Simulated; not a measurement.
# BiAu (C2/m): a series of runs

One crystal, BiAu, is run at these levels: PBE; tasks: relaxation of cell and atoms.

Program: an electronic-structure code. These are calculated values, not measurements. Logs are shortened: lines on timing, memory, paths and dates and some standing lists are left out, and cuts for length are marked.

## 1. The structure

Symmetry: C2/m, No. 12, monoclinic system. The conventional cell has a = 4.446 Å, b = 4.402 Å, c = 5.706 Å, α = 90.00°, β = 91.66°, γ = 90.00°. Bi (site symmetry 2/m) is surrounded by 2 Au at 2.85 Å and 4 Bi at 3.13 Å. Around Au (site symmetry 2/m) lie 2 Bi at 2.85 Å and 4 Au at 3.13 Å.

The cell comes from a database or a generator and needn't be the stable form of this composition.

## 2. Relaxation of cell and atoms, PBE

Contents of input.yaml:

```yaml
crystal:
  lattice:
    - [2.2231616056, -2.200952, 0.0]
    - [2.2231616056, 2.200952, 0.0]
    - [-0.1656758554, 0.0, 5.703555962]
  atoms:
    - { symbol: Bi, position: [0.0, 0.0, 0.5] }
    - { symbol: Au, position: [0.0, 0.0, 0.0] }
hamiltonian:
  xc: pbe
  pseudopotentials: { kind: paw }
kpoints:
  mp_grid: { grid: [9, 9, 5] }
scf:
  occupations: { method: fermi_dirac, width: 0.05 }
output:
  forces: true
  stress: true
  eigenvalues: true
  write_density: true
  write_potential: true
  elf: true
  volumetric_format: npy
relax:
  f_tol: 0.01
  max_steps: 40
  cell: { stress_tol: 0.05 }
```

Potentials or basis: built-in PAW.

Run with:

```
> dft run input.yaml --threads 2 --pin off --max-ram 5632MiB --backend cpu --events-out ev --progress --plain --runs-dir out
```

Log:

```text
Warning: RAYON_NUM_THREADS=2 ignored (pool sized by the plan → 2); use --threads N
Engine: dft, aarch64-unknown-linux-gnu
Pseudopotentials: kind: paw
Pseudopotential: Bi, paw, valence charge 15, recommended cutoff 420 eV (normal), Bi.paw
Pseudopotential: Au, paw, valence charge 19, recommended cutoff 420 eV (normal), Au.paw
Functional definition: PBE
  parameter kappa = 0.804
  parameter beta = 0.06672455060314922
  exchange = pbe_x(kappa = kappa, mu = beta*pi^2/3)
  correlation = pbe_c(beta = beta)
Crystal: 2 atoms, lattice volume = 55.816 Å³
Basis set: ecut = 420 eV, 1081 PW (Γ), exchange–correlation on 48×48×80 points (8 copies of the dense FFT grid, shifted against one another)
Bands: 21, of which v1, the nominal top of the filled ones, is band 17 counted from 1 (16 counted from 0)
Symmetry: 4 space group operations
Space group: C2/m (ITA 12), of the structure as read, at distance tolerance 3.8e-5 Å
k-points: 115 of 405
Non-local potential: Bi, projectors of the file, l = 0: 2, l = 1: 2, l = 2: 2, l = 3: 2
Non-local potential: Au, projectors of the file, l = 0: 3, l = 1: 2, l = 2: 2, l = 3: 1
PAW form: soft (Blöchl's): semilocal exchange-correlation on the pseudo side does not see the compensation charge
PAW one-centre angular grid: Bi, 590 points (default); XC on 64 Gauss nodes
PAW one-centre angular grid: Au, 590 points (default); XC on 64 Gauss nodes
Initial density: superposition of atomic densities (neutral atoms: chi_scale 0, normalization atom), corrected by the library's trained network
Initial wavefunctions: pseudopotential atomic-orbital guess
Functional: x = pbe(κ = 0.804, μ = 0.2195149727645171), c = pbe(β = 0.06672455060314922)
SCF iter   1: F=—  HF=-25545.439799 eV  |F-HF|=—  |Δ(HF+E_count)|=         —  Δρ=2.37e-3  dr2=4.40e-3  ethr=1.77e-3  ⟨swp⟩=6.0  Hψ=10366  notcnv=0
preconditioner: auto → LDOS  [metal: Δε(μ)=0.033 eV  Ē_g=15.768 eV  σ=0.050 eV  W_gap=0.16  n_scr=16 (ndim 8)  ℏωp=25.3 eV  f_vac=0.015  D(μ)=1.11/eV (n_scr^D=2)  β→1.0]
SCF iter   2: F=—  HF=-25545.440215 eV  |F-HF|=—  |Δ(HF+E_count)|=   4.17e-4  Δρ=1.53e-3  dr2=1.20e-3  ethr=1.29e-5  ⟨swp⟩=2.0  Hψ=5461  notcnv=0  defer=4
SCF iter   3: F=—  HF=-25545.439953 eV  |F-HF|=—  |Δ(HF+E_count)|=   2.63e-4  Δρ=5.53e-4  dr2=1.88e-4  ethr=3.53e-6  ⟨swp⟩=2.0  Hψ=4250  notcnv=0  defer=4
SCF iter   4: F=—  HF=-25545.439896 eV  |F-HF|=—  |Δ(HF+E_count)|=   5.63e-5  Δρ=9.86e-5  dr2=8.31e-6  ethr=5.53e-7  ⟨swp⟩=2.1  Hψ=3206  notcnv=0  defer=4
SCF iter   5: F=—  HF=-25545.439887 eV  |F-HF|=—  |Δ(HF+E_count)|=   9.94e-6  Δρ=2.41e-5  dr2=3.09e-7  ethr=2.44e-8  ⟨swp⟩=2.3  Hψ=3705  notcnv=0  defer=4
SCF iter   6: F=-25545.439887 eV  HF=-25545.439887 eV  |F-HF|=6.26e-9  |Δ(HF+E_count)|=   9.63e-8  Δρ=6.50e-6  dr2=2.60e-8  ethr=2.94e-10  ⟨swp⟩=10.4  Hψ=18470  notcnv=0
SCF 1 converged in 6 iterations: F = -25545.439887 eV  dr2 = 2.60e-8
relax step   1: F+E_penalty+E_count = -25545.43988659 eV  Δ(F+E_penalty+E_count) = +0.000e0 eV  max|allowed force component| = 0.000e0 eV/Å  Δτ_max = 0.0000 Å  P = +0.133 GPa  Ω = 55.816 Å³  (6 SCF iters, dr2 threshold 1.00e-7 eV, accepted)
[... 13 lines left out ...]
relax step   5: F+E_penalty+E_count = -25545.44072934 eV  Δ(F+E_penalty+E_count) = -9.501e-6 eV  max|allowed force component| = 6.249e-29 eV/Å  Δτ_max = 0.0000 Å  P = -0.009 GPa  Ω = 56.144 Å³  energy of the carried Pulay correction = -6.649e-5 eV  (6 SCF iters, accepted)
[... 11 lines left out ...]
relax step   6: F+E_penalty+E_count = -25545.44074549 eV  Δ(F+E_penalty+E_count) = -1.614e-5 eV  max|allowed force component| = 6.311e-30 eV/Å  Δτ_max = 0.0000 Å  P = -0.008 GPa  Ω = 56.142 Å³  energy of the carried Pulay correction = -6.575e-5 eV  (6 SCF iters, accepted)
[... 8 lines left out ...]
relax step   7: F+E_penalty+E_count = -25545.44080786 eV  Δ(F+E_penalty+E_count) = -6.238e-5 eV  max|allowed force component| = 6.311e-30 eV/Å  Δτ_max = 0.0000 Å  P = -0.009 GPa  Ω = 56.142 Å³  stress off target by 2.48e-2 GPa  SCF on the basis re-selected at this cell (its energy is not comparable with the rows above)  (5 SCF iters)
basis re-selected at this cell: Δ(F+E_penalty+E_count) = -6.238e-5 eV, ΔP = -0.001 GPa vs the last step (what re-selecting the basis moved, of the pressure what is left beyond the Pulay correction that the steps carried, after the strain that the cell walked since its last selection, with what the two solves' SCF thresholds leave and, on support functions, any second-order correction that the steps lacked; it is no measure of the basis error at this ecutwfc). This SCF's stress stands 2.48e-2 GPa from its target on what of the cell is left free (relax.cell.stress_tol is 5.00e-2 GPa) and its largest allowed force component is 6.31e-30 eV/Å (relax.f_tol is 1.00e-2 eV/Å): within both
SCF converged after 5 iterations
Free energy (F): -25545.440808 eV
Harris-Foulkes:  -25545.440808 eV  (|F-HF|=3.64e-12)
Internal energy: -25545.431644 eV  (E = F + TS)
E sigma→0 (E₀):  -25545.436226 eV
Entropy (-TS):   -0.009164 eV (-4.582 meV/atom)
Fermi energy:    11.802316 eV
--- Per-component energies (eV) ---
  E_band       = -440.152903
  E_kinetic    = 907.284006
  E_local      = -3977.613676  (includes V_loc(G=0)·N_el)
  E_nonlocal   = 634.158666
  E_hartree    = 1531.679180
  E_xc         = -378.213070
  E_vxc        = -417.980048  (∫ρ·V_xc dr)
  E_paw        = -20370.816459  (= ΣΔE_a)
  E_vpaw       = -649.361303  (= ΣTr[D̂ρ^β])
  E_aug_tail   = 0.000994  (compensation charges beyond the density's cutoff)
  E_ewald      = -3891.911286
  E_smearing   = -0.009164  (= −TS)
  E_closure    = 0.000000  (closes the sum)
  Σ components = -25545.440808   (vs F -25545.440808, Δ=0.00e0)
--- Forces (eV/Å), atoms counted from 1 ---
  atom   1  Bi    -0.00000000     0.00000000     0.00000000
  atom   2  Au     0.00000000     0.00000000     0.00000000
  max |Σ_I F_I| component: 1.26e-29 eV/Å
--- Stress (GPa, compression-positive) ---
        0.000882      -0.000000       0.013000
       -0.000000      -0.008786      -0.000000
        0.013000      -0.000000      -0.018282
  P = ⅓ Tr σ = -0.0087 GPa (-0.087 kbar)
--- Band table (eV; the first three rows and the last of 115) ---
  k-point 0: bands = ["-92.9683", "-44.5830", "-44.3183", "-44.3181", "-11.3736", "-11.1688", "-10.9521", "-10.9517", "-10.9332", "-1.1946", "6.9709", "7.5646", "8.2873", "8.9013", "8.9017", "9.1520", "9.5850", "16.1274", "16.1278", "20.7529", "21.2953"]
  k-point 1: bands = ["-92.9683", "-44.5831", "-44.3183", "-44.3181", "-11.3736", "-11.1639", "-10.9517", "-10.9514", "-10.9332", "-1.1223", "6.4692", "7.3253", "7.5641", "8.8742", "8.8742", "9.5848", "11.1583", "16.2745", "16.2750", "19.7910", "21.0199"]
  k-point 2: bands = ["-92.9683", "-44.5832", "-44.3183", "-44.3181", "-11.3736", "-11.1558", "-10.9512", "-10.9509", "-10.9332", "-0.9955", "5.5320", "7.2003", "7.5631", "8.8307", "8.8308", "9.5845", "13.9249", "16.5278", "16.5310", "16.9716", "20.6184"]
  k-point 114: bands = ["-92.9664", "-44.5774", "-44.3533", "-44.3530", "-11.1874", "-11.0648", "-11.0644", "-10.9400", "-10.7979", "3.2238", "7.4217", "7.5929", "7.6550", "7.7966", "9.9980", "10.1469", "10.1585", "12.5830", "15.4733", "15.7193", "15.9311"]
--- Relaxed structure (6 steps of the walk, 6 accepted, 1 SCFs on fresh bases) ---
  F+E_penalty+E_count = -25545.44080786 eV   max|allowed force component| = 6.311e-30 eV/Å   (the final SCF, on the basis selected at the relaxed cell)
  cell:  # Å, volume = 56.1419 Å³
    - [2.222871584658757, -2.2223108072307762, 0.004046428751108695]
    - [2.222871584658757, 2.2223108072307762, 0.004046428751108695]
    - [-0.15527306586033585, 0.0, 5.682197415101228]
  atoms:
    - { symbol: Bi, position: [3.469446951953614e-18, 3.469446951953614e-18, 0.4999999999999999] }
    - { symbol: Au, position: [0.0, 0.0, 0.0] }
```

Run time: 23 s. Hardware: 2 threads of Arm Neoverse V2, shared host; peak memory 0.43 GiB.

Results:

| Item | Value |
| --- | --- |
| Free energy | -25545.4408 eV |
| Relaxed volume | 28.07 Å³/atom |
| Relaxed cell | a = 3.143 Å, b = 3.143 Å, c = 5.684 Å, α = 91.03°, β = 91.03°, γ = 89.99° |
| Space group after relaxing (to 0.05 Å) | C2/m (No. 12) |
| Energy gained by relaxing | 0.5 meV/atom |
| Ionic steps | 7 |
| Pressure after relaxing | 0.0 GPa |
| Band gap on the k mesh | none (metal or under the smearing width) |

Step by step:
```
step  energy change (eV)  largest force (eV/Å)  volume (Å³)
   1              0.0000                0.0000        55.82
   2             -0.0007                0.0000        56.13
   3             -0.0008                0.0000        56.04
   4             -0.0008                0.0000        56.14
   5             -0.0008                0.0000        56.14
   6             -0.0009                0.0000        56.14
   7             -0.0009                0.0000        56.14
```

Final structure:
```yaml
crystal:
  lattice:
    - [2.22287, -2.22231, 0.00405]
    - [2.22287, 2.22231, 0.00405]
    - [-0.15527, 0.00000, 5.68220]
  atoms:
    - { symbol: Bi, position: [0.00000, 0.00000, 0.50000] }
    - { symbol: Au, position: [0.00000, 0.00000, 0.00000] }
```

Caveat: the plane-wave basis is chosen anew once the cell has moved, so the energies of steps on either side of that aren't comparable; spin-orbit coupling is left out, which moves the levels of the heavy elements.

## 3. Relaxation of cell and atoms, PBE, target pressure 2 GPa, at which the enthalpy is minimised

input.yaml, as its differences from that of step 2:

```diff
@@ -19,6 +19,2 @@
   eigenvalues: true
-  write_density: true
-  write_potential: true
-  elf: true
-  volumetric_format: npy
 relax:
@@ -26,2 +22,2 @@
   max_steps: 40
-  cell: { stress_tol: 0.05 }
+  cell: { stress_tol: 0.05, p_target: 2.0 }
```

Potentials or basis: built-in PAW.

Run with:

```
> dft run input.yaml --threads 2 --pin off --max-ram 5632MiB --backend cpu --events-out ev --progress --plain --runs-dir out
```

It took 22 s on 2 threads of Arm Neoverse V2, shared host; peak memory 0.42 GiB.

Results (log left out):

- Free energy: -25545.4287 eV
- Relaxed volume: 27.06 Å³/atom
- Relaxed cell: a = 3.094 Å, b = 3.094 Å, c = 5.659 Å, α = 91.67°, β = 91.67°, γ = 90.06°
- Space group after relaxing (to 0.05 Å): C2/m (No. 12)
- Energy change on relaxing (the enthalpy is what falls): +5.6 meV/atom
- Ionic steps: 7
- Pressure after relaxing: 2.0 GPa
- Band gap on the k mesh: none (metal or under the smearing width)

The path:
| step | energy change (eV) | largest force (eV/Å) | volume (Å³) |
| --- | --- | --- | --- |
| 1 | 0.0000 | 0.0000 | 55.82 |
| 2 | 0.0328 | 0.0000 | 52.87 |
| 3 | 0.0095 | 0.0000 | 54.22 |
| 4 | 0.0105 | 0.0000 | 54.14 |
| 5 | 0.0106 | 0.0000 | 54.13 |
| 6 | 0.0107 | 0.0000 | 54.11 |
| 7 | 0.0112 | 0.0000 | 54.11 |

Final structure:
```cif
data_structure
_symmetry_space_group_name_H-M 'P 1'
_symmetry_Int_Tables_number 1
_cell_length_a 3.0937
_cell_length_b 3.0937
_cell_length_c 5.6588
_cell_angle_alpha 91.667
_cell_angle_beta 91.667
_cell_angle_gamma 90.063
_cell_volume 54.11
loop_
_atom_site_label
_atom_site_type_symbol
_atom_site_fract_x
_atom_site_fract_y
_atom_site_fract_z
_atom_site_occupancy
Bi1 Bi 0.00000 0.00000 0.50000 1
Au1 Au 0.00000 0.00000 0.00000 1
```

Levels at points of the mesh, in eV from the Fermi level:
```csv
k point,band 15,band 16,band 17,band 18,band 19,band 20
"(0.00, 0.00, 0.00)",-2.96,-2.75,-2.24,4.53,4.54,9.28
```

Caveat: the plane-wave basis is chosen anew once the cell has moved, so the energies of steps on either side of that aren't comparable; spin-orbit coupling is left out, which moves the levels of the heavy elements.

## 4. Relaxation of cell and atoms, PBE, target pressure 5 GPa, at which the enthalpy is minimised

input.yaml, as its differences from that of step 3:

```diff
@@ -22,2 +22,2 @@
   max_steps: 40
-  cell: { stress_tol: 0.05, p_target: 2.0 }
+  cell: { stress_tol: 0.05, p_target: 5.0 }
```

Run with:

```
> dft run input.yaml --threads 2 --pin off --max-ram 5632MiB --backend cpu --events-out ev --progress --plain --runs-dir out
```

Run time: 32 s. Hardware: 2 threads of Arm Neoverse V2, shared host; peak memory 0.43 GiB.

It converged, with:

```
Free energy                                            : -25545.3796 eV
Relaxed volume                                         : 25.91 Å³/atom
Relaxed cell                                           : a = 3.040 Å, b = 3.040 Å, c = 5.617 Å, α = 92.02°, β = 92.02°, γ = 90.91°
Space group after relaxing (to 0.05 Å)                 : C2/m (No. 12)
Energy change on relaxing (the enthalpy is what falls) : +30.2 meV/atom
Ionic steps                                            : 11
Pressure after relaxing                                : 5.0 GPa
Band gap on the k mesh                                 : none (metal or under the smearing width)
```

The path:
```tsv
step	energy change (eV)	largest force (eV/Å)	volume (Å³)
1	0.0000	0.0000	55.82
2	0.2159	0.0000	48.66
3	0.0442	0.0000	52.37
4	0.0563	0.0000	51.93
5	0.0593	0.0000	51.83
6	0.0589	0.0000	51.84
7	0.0590	0.0000	51.84
8	0.0590	0.0000	51.83
9	0.0591	0.0000	51.83
10	0.0593	0.0000	51.82
11	0.0603	0.0000	51.82
```

Final structure:
```xyz
2
Lattice="2.1322 -2.1663 -0.0239 2.1322 2.1663 -0.0239 -0.2201 0.0000 5.6125" Properties=species:S:1:pos:R:3 pbc="T T T"
Bi   -0.1100    0.0000    2.8062
Au    0.0000    0.0000    0.0000
```

Levels at points of the mesh, in eV from the Fermi level:
```tsv
k point	band 14	band 15	band 16	band 17	band 18	band 19	band 20	band 21
(0.00, 0.00, 0.00)	-3.06	-3.04	-2.87	-2.29	4.72	4.78	9.66	9.99
```

Caveat: the plane-wave basis is chosen anew once the cell has moved, so the energies of steps on either side of that aren't comparable; spin-orbit coupling is left out, which moves the levels of the heavy elements.

## 5. Relaxation of cell and atoms, PBE, target pressure 10 GPa, at which the enthalpy is minimised

input.yaml, as its differences from that of step 4:

```diff
@@ -22,2 +22,2 @@
   max_steps: 40
-  cell: { stress_tol: 0.05, p_target: 5.0 }
+  cell: { stress_tol: 0.05, p_target: 10.0 }
```

Run with:

```
> dft run input.yaml --threads 2 --pin off --max-ram 5632MiB --backend cpu --events-out ev --progress --plain --runs-dir out
```

It took 1.8 min on 2 threads of Arm Neoverse V2, shared host; peak memory 0.42 GiB.

The run converged. Its results:

```
Free energy                                            : -25545.6617 eV
Relaxed volume                                         : 22.01 Å³/atom
Relaxed cell                                           : a = 3.404 Å, b = 3.404 Å, c = 6.128 Å, α = 123.97°, β = 123.97°, γ = 89.16°
Space group after relaxing (to 0.05 Å)                 : C2/m (No. 12)
Energy change on relaxing (the enthalpy is what falls) : -110.9 meV/atom
Ionic steps                                            : 37
Pressure after relaxing                                : 10.0 GPa
Band gap on the k mesh                                 : none (metal or under the smearing width)
```

The path:
```
step  energy change (eV)  largest force (eV/Å)  volume (Å³)
   1              0.0000                0.0000        55.82
   2              0.2399                0.0000        48.37
   3              0.1729                0.0000        49.30
   4              0.1837                0.0000        49.11
   5              0.1856                0.0000        49.08
   6              0.1857                0.0000        49.07
   7              0.1858                0.0000        49.07
   8              0.1858                0.0000        49.07
   9              0.1866                0.0000        49.04
  10              0.1872                0.0000        49.03
  11              0.1966                0.0000        48.87
  12              0.2064                0.0000        48.70
  13              0.2137                0.0000        48.26
  14              0.2090                0.0000        47.77
  15              0.2037                0.0000        46.86
  16              0.1877                0.0000        45.67
  17              0.1952                0.0000        44.15
  18              0.1217                0.0000        43.80
  19              0.2453                0.0000        41.23
  20              0.0297                0.0000        43.70
  21              0.0229                0.0000        43.63
  22              0.0342                0.0000        43.41
  23              0.0305                0.0000        43.42
  24              0.0274                0.0000        43.47
  25             -0.0503                0.0000        43.47
  26             -0.1309                0.0000        43.93
  27             -0.1560                0.0000        43.62
  28             -0.2051                0.0000        43.96
  29             -0.1769                0.0000        43.49
  30             -0.2151                0.0000        44.03
  31             -0.2082                0.0000        43.92
  32             -0.2088                0.0000        43.93
  33             -0.2141                0.0000        43.93
  34             -0.2195                0.0000        43.99
  35             -0.2212                0.0000        44.01
  36             -0.2218                0.0000        44.02
  37             -0.2218                0.0000        44.02
```

Final structure:
```xyz
2
Lattice="2.2011 -2.3893 -1.0164 2.2011 2.3893 -1.0164 -2.7716 0.0000 5.4650" Properties=species:S:1:pos:R:3 pbc="T T T"
Bi   -1.3858    0.0000    2.7325
Au    0.0000    0.0000    0.0000
```

Levels at points of the mesh, in eV from the Fermi level:
```tsv
k point	band 13	band 14	band 15	band 16	band 17	band 18	band 19	band 20	band 21
(0.00, 0.00, 0.00)	-4.21	-4.18	-3.98	-1.19	-0.39	1.03	1.12	7.38	7.95
```

Caveat: the volume moved by over 15 %; the plane-wave basis is chosen anew once the cell has moved, so the energies of steps on either side of that aren't comparable; spin-orbit coupling is left out, which moves the levels of the heavy elements.

## 6. Summary

| cell | target pressure (GPa) | gap on the mesh (eV) | pressure (GPa) |
| --- | --- | --- | --- |
| relaxed | 0 | none | 0.0 |
| relaxed to 2 GPa | 2 | none | 2.0 |
| relaxed to 5 GPa | 5 | none | 5.0 |
| relaxed to 10 GPa | 10 | none | 10.0 |

Alike in all rows: task relaxation of cell and atoms; level PBE; potentials or basis built-in PAW; no spin polarisation; k mesh 9 × 9 × 5; cutoff (eV) 420; smearing fermi-dirac 0.05 eV.

Caveats: the plane-wave basis is chosen anew once the cell has moved, so the energies of steps on either side of that aren't comparable; spin-orbit coupling is left out, which moves the levels of the heavy elements; the volume moved by over 15 % (some runs).

Absolute energies hang on the potentials; compare differences alone.
